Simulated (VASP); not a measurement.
# HfO2 (Fm-3m) in VASP: notebook

One crystal, HfO2, is run at these levels: PBE, PBE+D3(BJ), PBEsol; tasks: relaxation of cell and atoms, single point.

All numbers are computed with VASP 6.6.1; they aren't measurements. Logs are shortened: lines on timing, memory, paths and dates and some standing lists are left out, and cuts for length are marked.

### 1 The structure

Symmetry: Fm-3m, No. 225, cubic system. Conventional cell: a = 5.032 Å, b = 5.032 Å, c = 5.032 Å, α = 90.00°, β = 90.00°, γ = 90.00°. Hf (site symmetry m-3m) has 8 O at 2.18 Å as nearest neighbours. Around O (site symmetry -43m) lie 4 Hf at 2.18 Å.

Measurements of this composition are mostly on another form, of space group No. 14.

### 2 Relaxation of cell and atoms, PBE

File INCAR:

```
SYSTEM = HfO2
PREC = Accurate
ENCUT = 600
EDIFF = 1E-7
ISMEAR = 0
SIGMA = 0.02
LREAL = .False.
LASPH = .True.
NELM = 60
ALGO = Fast
ISIF = 3
LWAVE = .False.
LCHARG = .False.
GGA = PE
IBRION = 2
NSW = 90
EDIFFG = -0.005
```

File KPOINTS:

```
regular mesh
0
Gamma
  8 8 8
  0 0 0
```

File POSCAR:

```
HfO2
1.0
    0.0000000000      2.5160796100      2.5160796100
    2.5160796100      0.0000000000      2.5160796100
    2.5160796100      2.5160796100      0.0000000000
Hf O
1 2
Direct
    0.0000000000      0.0000000000      0.0000000000
    0.7500000000      0.7500000000      0.7500000000
    0.2500000000      0.2500000000      0.2500000000
```

Potentials or basis: VASP PAW PBE potentials, release 64 (Hf_pv, O).

The run is started by

```bash
$ cat potpaw_PBE.64/Hf_pv/POTCAR potpaw_PBE.64/O/POTCAR > POTCAR
$ mpirun -np 1 vasp_std > vasp.out
```

OUTCAR:

```text
SYSTEM = HfO2
   PREC = Accurate
   ENCUT = 600
   EDIFF = 1E-7
   ISMEAR = 0
   LREAL = .False.
   LASPH = .True.
   NELM = 60
   ISIF = 3
   GGA = PE
   IBRION = 2
   NSW = 90
   EDIFFG = -0.005

 ion  position               nearest neighbor table
   1  0.000  0.000  0.000-   2 2.18   2 2.18   2 2.18   2 2.18   3 2.18   3 2.18   3 2.18   3 2.18

   2  0.750  0.750  0.750-   1 2.18   1 2.18   1 2.18   1 2.18
   3  0.250  0.250  0.250-   1 2.18   1 2.18   1 2.18   1 2.18

  LATTYP: Found a face centered cubic cell.
 ALAT       =     5.0321592200

  Lattice vectors:

 A1 = (   0.0000000000,   2.5160796100,   2.5160796100)
 A2 = (   2.5160796100,   0.0000000000,   2.5160796100)
 A3 = (   2.5160796100,   2.5160796100,   0.0000000000)

Analysis of symmetry for initial positions (statically):
=====================================================================
 Subroutine PRICEL returns:
 Original cell was already a primitive cell.

 Routine SETGRP: Setting up the symmetry group for a
 face centered cubic supercell.

 Subroutine GETGRP returns: Found 48 space group operations
 (whereof 48 operations were pure point group operations)
 out of a pool of 48 trial point group operations.

The static configuration has the point symmetry O_h .

Analysis of symmetry for dynamics (positions and initial velocities):
=====================================================================
 Subroutine PRICEL returns:
 Original cell was already a primitive cell.

 Routine SETGRP: Setting up the symmetry group for a
 face centered cubic supercell.

 Subroutine GETGRP returns: Found 48 space group operations
 (whereof 48 operations were pure point group operations)
 out of a pool of 48 trial point group operations.

The dynamic configuration has the point symmetry O_h .

 Subroutine INISYM returns: Found 48 space group operations
 (whereof 48 operations are pure point group operations),
 and found     1 'primitive' translations

----------------------------------------------------------------------------------------

                                     Primitive cell

  volume of cell :      31.8569

  direct lattice vectors                    reciprocal lattice vectors
     0.000000000  2.516079610  2.516079610    -0.198721852  0.198721852  0.198721852
     2.516079610  0.000000000  2.516079610     0.198721852 -0.198721852  0.198721852
     2.516079610  2.516079610  0.000000000     0.198721852  0.198721852 -0.198721852

  length of vectors
     3.558273908  3.558273908  3.558273908     0.344196344  0.344196344  0.344196344

  position of ions in fractional coordinates (direct lattice)
     0.000000000  0.000000000  0.000000000
     0.750000000  0.750000000  0.750000000
     0.250000000  0.250000000  0.250000000

  ion indices of the primitive-cell ions
   primitive index   ion index
                 1           1
                 2           2
                 3           3

----------------------------------------------------------------------------------------

 KPOINTS: regular mesh

Automatic generation of k-mesh.
 Grid dimensions read from file:
 generate k-points for:    8    8    8

 Generating k-lattice:

  Cartesian coordinates                     Fractional coordinates (reciprocal lattice)
    -0.024840232  0.024840232  0.024840232     0.125000000  0.000000000  0.000000000
     0.024840232 -0.024840232  0.024840232     0.000000000  0.125000000  0.000000000
     0.024840232  0.024840232 -0.024840232     0.000000000  0.000000000  0.125000000

  Length of vectors
     0.043024543  0.043024543  0.043024543

  Shift w.r.t. Gamma in fractional coordinates (k-lattice)
     0.000000000  0.000000000  0.000000000

 Subroutine IBZKPT returns following result:
 ===========================================

 Found     29 irreducible k-points:

 Following reciprocal coordinates:
            Coordinates               Weight
  0.000000  0.000000  0.000000      1.000000
  0.125000  0.000000  0.000000      8.000000
  0.250000  0.000000  0.000000      8.000000
  0.375000  0.000000  0.000000      8.000000
  0.500000  0.000000  0.000000      4.000000
  0.125000  0.125000  0.000000      6.000000
[... 16 lines left out ...]
  0.500000  0.250000  0.125000     48.000000
 -0.375000  0.250000  0.125000     24.000000
 [... further k-points ...]
   k-points           NKPTS =     29   k-points in BZ     NKDIM =     29   number of bands    NBANDS=     15
   number of dos      NEDOS =    301   number of ions     NIONS =      3
   total plane-waves  NPLWV =  21952
   dimension x,y,z NGX =    28 NGY =   28 NGZ =   28
   dimension x,y,z NGXF=    56 NGYF=   56 NGZF=   56
   ions per type =               1   2
   NGX,Y,Z   is equivalent  to a cutoff of  13.08, 13.08, 13.08 a.u.
   NGXF,Y,Z  is equivalent  to a cutoff of  26.16, 26.16, 26.16 a.u.
 SYSTEM =  HfO2
   PREC   = accura    normal or accurate (medium, high low for compatibility)
   ISTART =      0    job   : 0-new  1-cont  2-samecut
   ICHARG =      2    charge: 1-file 2-atom 10-const
   ISPIN  =      1    spin polarized calculation?
   LNONCOLLINEAR =      F non collinear calculations
   LSORBIT =      F    spin-orbit coupling
   LASPH  =      T    aspherical Exc in radial PAW
   ENCUT  =  600.0 eV  44.10 Ry    6.64 a.u.   7.11  7.11  7.11*2*pi/ulx,y,z
   NELM   =     60;   NELMIN=  2; NELMDL= -5     # of ELM steps
   EDIFF  = 0.1E-06   stopping-criterion for ELM
   LREAL  =      F    real-space projection
   EDIFFG = -.5E-02   stopping-criterion for IOM
   NSW    =     90    number of steps for IOM
   IBRION =      2    ionic relax: 0-MD 1-quasi-New 2-CG
   NFREE  =      1    steps in history (QN), initial steepest desc. (CG)
   ISIF   =      3    stress and relaxation
   ISYM   =      2    0-nonsym 1-usesym 2-fastsym
   POTIM  = 0.5000    time-step for ionic-motion
   TEBEG  =    0.0;   TEEND  =   0.0 temperature during run
   PSTRESS=    0.0 pullay stress
   NELECT =      22.0000    total number of electrons
   NUPDOWN=      -1.0000    fix difference up-down
   EMIN   =  10.00;   EMAX   =-10.00  energy-range for DOS
   EFERMI =   0.00;   METHOD = LEGACY
   ISMEAR =     0;   SIGMA  =   0.02  broadening in eV -4-tet -1-fermi 0-gaus
   EFERMI_NEDOS =   21; number of points for ismear=-14 and -15
   IALGO  =     68    algorithm
   IMIX   =      4    mixing-type and parameters
     AMIX     =   0.40;   BMIX     =  1.00
     AMIX_MAG =   1.60;   BMIX_MAG =  1.00
  volume/ion in A,a.u.               =      10.62        71.66
  Fermi-wavevector in a.u.,A,eV,Ry     =   1.447043  2.734514 28.489682  2.093933
  Thomas-Fermi vector in A             =   2.565043
   LORBIT       =      0    0 simple, 1 ext, 2 COOP (PROOUT), +10 PAW based schemes
   GGA     = PE    functional components
   LHFCALC =     F    Hartree Fock is set to
   AEXX    =    0.0000 exact exchange contribution
   IVDW    =     0    specifies the selected vdW correction
   LEPSILON=     F    determine dielectric tensor
   LRPA    =     F    only Hartree local field effects (RPA)
 conjugate gradient relaxation of ions
 non-spin polarized calculation
 RMM-DIIS sequential band-by-band and
 Gauss-broadening in eV      SIGMA  =   0.02
  energy-cutoff  :      600.00
  volume of cell :       31.86
 maximum number of plane-waves:      1090
   NGX = 15   NGY = 15   NGZ = 15

--------------------------------------- Ionic step        1  -------------------------------------------

 number of electron      21.9999995 magnetization

 Free energy of the ion-electron system (eV)
  ---------------------------------------------------
  ext. energy  EPLUGINS =         0.00000000
  ---------------------------------------------------
  free energy    TOTEN  =       -30.23775581 eV

  energy without entropy =      -30.23775581  energy(sigma->0) =      -30.23775581

------------------------ aborting loop because EDIFF is reached ----------------------------------------

  FORCE on cell =-STRESS in cart. coord.  units (eV):
  Direction    XX          YY          ZZ          XY          YZ          ZX
  --------------------------------------------------------------------------------------
  -------------------------------------------------------------------------------------
  Total        1.2098903      1.2098903      1.2098903      0.0000000      0.0000000      0.0000000
  in kB       60.8489979     60.8489979     60.8489979      0.0000000      0.0000000      0.0000000
  external PRESSURE =      60.8489979 kB  Pullay stress =       0.0000000 kB
[... 59 lines left out ...]
  energy  without entropy=      -30.2214625850  energy(sigma->0) =      -30.22146259

--------------------------------------- Ionic step        3  -------------------------------------------

 number of electron      21.9999991 magnetization

 Free energy of the ion-electron system (eV)
  ---------------------------------------------------
  ext. energy  EPLUGINS =         0.00000000
  ---------------------------------------------------
  free energy    TOTEN  =       -30.25156577 eV

  energy without entropy =      -30.25156577  energy(sigma->0) =      -30.25156577

 E-fermi :   4.4053     XC(G=0): -11.8342

 val. band max:        4.2694385678   @ k =   0.5000   0.5000   0.0000
 cond. band min:       8.0716135530   @ k =   0.5000   0.5000   0.0000
 fundamental gap:      3.8021749852
 Fermi energy:         4.4053200860

 k-point     1 :       0.0000    0.0000    0.0000
  band No.  band energies     occupation
      1     -25.4182      2.00000
      2     -25.4182      2.00000
      3     -25.4182      2.00000
      4     -14.4569      2.00000
      5     -11.4291      2.00000
      6      -1.0675      2.00000
      7      -1.0675      2.00000
      8      -1.0675      2.00000
      9       3.6631      2.00000
     10       3.6631      2.00000
     11       3.6631      2.00000
     12       8.1515      0.00000
     13       8.1516      0.00000
     14      10.1026      0.00000
     15      14.6830      0.00000
[... 397 lines left out ...]
 k-point    24 :      -0.3750    0.2500    0.1250
  band No.  band energies     occupation
      1     -25.7897      2.00000
      2     -25.5913      2.00000
      3     -25.4952      2.00000
      4     -12.8685      2.00000
      5     -12.3187      2.00000
      6      -0.5521      2.00000
      7      -0.2040      2.00000
      8       0.7578      2.00000
      9       2.0513      2.00000
     10       2.9183      2.00000
     11       3.0210      2.00000
     12       8.8734      0.00000
     13       9.2755      0.00000
     14      11.2634      0.00000
     15      12.3572      0.00000

 [... further k-points ...]

------------------------ aborting loop because EDIFF is reached ----------------------------------------

  FORCE on cell =-STRESS in cart. coord.  units (eV):
  Direction    XX          YY          ZZ          XY          YZ          ZX
  --------------------------------------------------------------------------------------
  -------------------------------------------------------------------------------------
  Total        0.0123622      0.0123622      0.0123622     -0.0000000      0.0000000      0.0000000
  in kB        0.6074465      0.6074465      0.6074465     -0.0000000      0.0000000      0.0000000
  external PRESSURE =       0.6074465 kB  Pullay stress =       0.0000000 kB
[... 18 lines left out ...]
  FREE ENERGIE OF THE ION-ELECTRON SYSTEM (eV)
  ---------------------------------------------------
  free  energy   TOTEN  =       -30.2515657656 eV

  energy  without entropy=      -30.2515657656  energy(sigma->0) =      -30.25156577

 reached required accuracy - stopping structural energy minimisation
```

It took 30 s on 1 thread of Intel Xeon 6975P-C (Granite Rapids), shared host; peak memory 0.17 GiB.

What came out:

```yaml
Free_energy: -30.2516 eV
Relaxed_volume: 10.87 Å³/atom
Relaxed_cell: a = 3.586 Å, b = 3.586 Å, c = 3.586 Å, α = 60.00°, β = 60.00°, γ = 60.00°
Space_group_after_relaxing_to_0.05_Å: Fm-3m (No. 225)
Energy_gained_by_relaxing: 4.6 meV/atom
Ionic_steps: 3
Pressure_after_relaxing: 0.1 GPa
Band_gap_on_the_k_mesh: 3.80 eV, direct
```

The path:
| step | energy change (eV) | largest force (eV/Å) | pressure (GPa) | volume (Å³) |
| --- | --- | --- | --- | --- |
| 1 | 0.0000 | 0.0000 | 6.08 | 31.86 |
| 2 | 0.0163 | 0.0000 | -8.11 | 33.75 |
| 3 | -0.0138 | 0.0000 | 0.06 | 32.61 |

Final structure:
```cif
data_structure
_symmetry_space_group_name_H-M 'P 1'
_symmetry_Int_Tables_number 1
_cell_length_a 3.5859
_cell_length_b 3.5859
_cell_length_c 3.5859
_cell_angle_alpha 60.000
_cell_angle_beta 60.000
_cell_angle_gamma 60.000
_cell_volume 32.61
loop_
_atom_site_label
_atom_site_type_symbol
_atom_site_fract_x
_atom_site_fract_y
_atom_site_fract_z
_atom_site_occupancy
Hf1 Hf 0.00000 0.00000 0.00000 1
O1 O 0.75000 0.75000 0.75000 1
O2 O 0.25000 0.25000 0.25000 1
```

Levels at points of the mesh, in eV from the valence-band top:
| k point | band 9 | band 10 | band 11 | band 12 | band 13 | band 14 |
| --- | --- | --- | --- | --- | --- | --- |
| (0.00, 0.00, 0.00) | -0.61 | -0.61 | -0.61 | 3.88 | 3.88 | 5.83 |
| (0.50, 0.00, 0.00) | -2.73 | -1.83 | -1.83 | 4.61 | 4.61 | 6.98 |
| (0.50, 0.50, 0.00) | -1.52 | -1.52 | 0.00 | 3.80 | 5.50 | 6.63 |

Caveat: spin-orbit coupling is left out, which moves the levels of the heavy elements. A k mesh can miss the band edges.

(Part 1 of 2 ends here.)
